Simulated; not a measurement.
TiGeSb: a fit and a missing row

TiGeSb, P4/nmm, a = 3.674 Å, c = 8.146 Å. The structure is a COD entry; whether it is the stable form wasn't checked. The program: PBEsol, PAW, 420 eV, Γ-centred 10×10×6 mesh on 6 atoms, Gaussian smearing 0.10 eV; no spin polarisation. Shape and atoms are relaxed at each volume; pressure is positive in compression.

| V (Å³/atom) | P (GPa) |
| --- | --- |
| 17.229 | 7.89 |
| 17.779 | 3.62 |
| 18.329 | 0.00 |
| 18.879 | -3.06 |
| 19.429 | ? |

**Question.** Take V0 = 18.329 Å³/atom, fit the third-order Birch–Murnaghan form to the other rows, and predict the missing pressure.

**Answer.** With the Eulerian strain f = ½[(V0/V)^(2/3) − 1] and y = P/[3f(1 + 2f)^(5/2)], the form is the line y = B0 + 1.5 B0 (B0′ − 4) f. Rows (f, y): 0.02106, 112.6; 0.01026, 111.8; -0.00976, 109.8. Means f = 0.007187, y = 111.40; Σ(Δf)² = 0.0004891, ΣΔfΔy = 0.04499; the slope is their ratio. y = 110.7 + 91.99 f GPa, so B0 = 110.7 GPa and B0′ = 4 + 2 × (91.99)/(3 × 110.7) = 4.55. At V = 19.429, f = -0.01905, y = 108.95 and P = -5.65 GPa. The run gave -5.65 GPa, the same to the digits shown. The form still works here, 33 % of the fitted range beyond its end.

Wall-clock times with 6 atoms in the input, where recorded: PBEsol fixed-volume relaxation (4 runs), 1.9 to 2.1 min each; PBEsol cell relaxation, 3.3 min. They ran on one thread of Arm Neoverse V2. The times give a sense of scale, and aren't a controlled comparison. The hosts were shared with other jobs. The program was a development build.
